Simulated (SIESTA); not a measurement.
# AlGaN2 under changes of volume

One of the cells (10.917 Å³/atom); the others are scaled copies at fixed shape and fractional positions:

```xyz
4
Lattice="3.1453 0.0000 0.0000 -1.5726 2.7239 0.0000 0.0000 0.0000 5.0969" Properties=species:S:1:pos:R:3 pbc="T T T"
Ga    1.5726    0.9080    2.5340
Al    0.0000    0.0000    5.0931
N     0.0000    0.0000    3.2017
N     1.5726    0.9080    0.5699
```

The cell comes from a database or a generator and needn't be the stable form of this composition.

| Property | Result |
| --- | --- |
| Program | SIESTA 5.4.2 |
| Functional | LDA |
| Potentials or basis | PseudoDojo 0.4 standard (LDA files) |
| Basis | DZP (energy shift 0.003 Ry; two zetas on semicore shells) |
| Grid cutoff | 800 Ry |
| Energy shift | 0.003 Ry |
| k mesh | 10 × 10 × 5 |
| Occupations | fermi-dirac, width 0.05 eV |
| Spin | no spin polarisation |

```csv
volume (Å³/atom),energy over the lowest point (meV/atom),pressure (GPa),gap on the mesh (eV),largest force (eV/Å)
10.262,15.19,10.6,3.53,0.100
10.480,4.31,5.5,3.36,0.083
10.698,0.00,0.9,3.20,0.076
10.917,1.60,-3.2,3.04,0.083
11.135,8.50,-6.9,2.88,0.089
11.353,?,?,?,?
11.572,36.01,-13.1,2.58,0.098
```

**Question.** What does the run at 11.353 Å³/atom give?

**Answer.** Energy over the lowest point 20.12 meV/atom; pressure -10.1 GPa; gap on the mesh 2.73 eV; largest force 0.094 eV/Å.

Worked out: A Birch-Murnaghan fit of order 3 (a polynomial in V^(-2/3)) to the other rows has its minimum at 10.75 Å³/atom with B0 = V·E''(V) = 208 GPa and B' = 4.5 at fixed shape and positions, which overstates the stiffness. It gives 20.10 meV/atom at 11.353 Å³/atom, against the run's 20.12, and -dE/dV = -10.1 GPa, against -10.1. A straight line through the other rows of the gap, of slope -7.91 eV per unit of ln V (its deformation potential), gives 2.73 eV, against the run's 2.73.

Energies are extrapolated to zero smearing.

Caveats: an odd mesh through Γ misses points on the zone boundary, where band edges often lie; the basis of atomic orbitals isn't converged, which shifts pressures, moduli and gaps. Spin-orbit coupling on Ga is left out.

Cost: 7 timed runs behind this (LDA single point; inputs of 4 atoms) took 3.1 to 3.9 min of wall time each (median 3.5 min), on one thread of Arm Neoverse V1. Launch command of the longest: `siesta < AlGaN2.fdf > AlGaN2.out 2>&1`. The hosts were shared with other jobs.
